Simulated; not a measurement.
Space group I4/mmm (No. 139). a = 4.317 Å, b = 4.317 Å, c = 8.320 Å, α = 90.00°, β = 90.00°, γ = 90.00°
| atom | site | symmetry | x | y | z |
| --- | --- | --- | --- | --- | --- |
| Pb | 2a | 4/mmm | 0.0000 | 0.0000 | 0.0000 |
| F | 4e | 4mm | 0.0000 | 0.0000 | 0.2371 |
| F | 4c | mmm. | 0.0000 | 0.5000 | 0.0000 |

Equation of state of this PbF4 structure (not necessarily the ground state), with shape and atoms relaxed at each volume where symmetry leaves them free. Level of theory: DFT PBEsol, scalar-relativistic, plane waves, PAW.

Plane waves to 420 eV, a k mesh through Γ of 10×10×10 on the computed 5-atom cell and Gaussian smearing (0.02 eV); no spin polarisation.

```json
{"V (Å³/atom)": "14.572", "E − E(largest V) (meV/atom)": "1.61", "P (GPa)": "1.25", "gap on mesh (eV)": "2.06"}
{"V (Å³/atom)": "15.037", "E − E(largest V) (meV/atom)": "-0.84", "P (GPa)": "0.53", "gap on mesh (eV)": "2.08"}
{"V (Å³/atom)": "15.502", "E − E(largest V) (meV/atom)": "-1.55", "P (GPa)": "0.01", "gap on mesh (eV)": "2.10"}
{"V (Å³/atom)": "15.967", "E − E(largest V) (meV/atom)": "-1.13", "P (GPa)": "-0.33", "gap on mesh (eV)": "2.12"}
{"V (Å³/atom)": "16.432", "E − E(largest V) (meV/atom)": "0.00", "P (GPa)": "-0.48", "gap on mesh (eV)": "2.15"}
```

Q: Fit a third-order Birch–Murnaghan equation to E(V).

A: V0 = 15.53 Å³/atom, B0 = 13 GPa, B0' = 14.1. B0' is unusual or poorly fixed by this range.

Spin-orbit coupling is left out, which matters for the bands of heavy elements. The cell holds layers, and where no dispersion correction was added their binding is poorly described.

Wall-clock times with 5 atoms in the input, where recorded: PBEsol cell relaxation, 72 s on 2 threads of Arm Neoverse V2; PBEsol fixed-volume relaxation (4 runs), 90 s to 1.7 min each on one thread of Arm Neoverse V1. Launch command of the longest: `dft run input.yaml --threads 1 --pin off --max-ram 2560MiB --backend cpu --events-out ev --progress --plain --runs-dir out`. The times give a sense of scale, and aren't a controlled comparison. The hosts were shared, and the program was a development build.
